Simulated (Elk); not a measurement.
**Bands of TiZn**

```
Ti Zn
1.0
     3.12375    0.00000    0.00000
     0.00000    3.12375    0.00000
     0.00000    0.00000    3.12375
Ti Zn
1 1
Direct
  0.50000 0.50000 0.50000
  0.00000 0.00000 0.00000
```

Atom numbers follow the list: Ti1, Zn2.

Structure from Materials Project entry mp-1014230 (possibly hypothetical), not relaxed further.

Method: Elk 11.2.3 with local patches, DFT, PBE, all-electron APW+lo, Dirac cores, scalar-relativistic bands.

Numerical set-up: a Γ-centred 11×11×11 k mesh, Fermi–Dirac smearing of 0.0816 eV, R·Kmax = 8 on the mean sphere radius, lmax = 10, no spin polarisation; no run of a second program bears this one out, and levels, gaps and moments can depend on Elk's basis and start.

Points in fractions of the reciprocal vectors of this cell: Γ (0, 0, 0), X (0, 0.5, 0), M (0.5, 0.5, 0), R (0.5, 0.5, 0.5). The path joins them by straight lines in the order Γ–X–M–Γ–R–X–R–M; legs that retrace an earlier one aren't tabulated. Energies are in eV from the Fermi level.

Question: List the levels at X between -5 and 5 eV.

Answer: -4.54, -4.25, -0.43, 0.57 (×2), 2.19, 3.32.

Question: List the levels at Γ between -5 and 5 eV.

Answer: -0.56 (×2), 2.20 (×3).

Question: List the levels at M between -5 and 5 eV.

Answer: -3.75, -0.73 (×2), -0.23, 1.48 (×2), 2.88.

Question: What is the band gap?

Answer: None at this level of theory (metallic, semimetallic, or a small gap that the functional closes).

The Elk run behind this (2 atoms in its input) took 77 s of wall time on one thread of Arm Neoverse N1. Command: `OMP_NUM_THREADS=1 elk`. The host was shared with other jobs, which can slow a run.
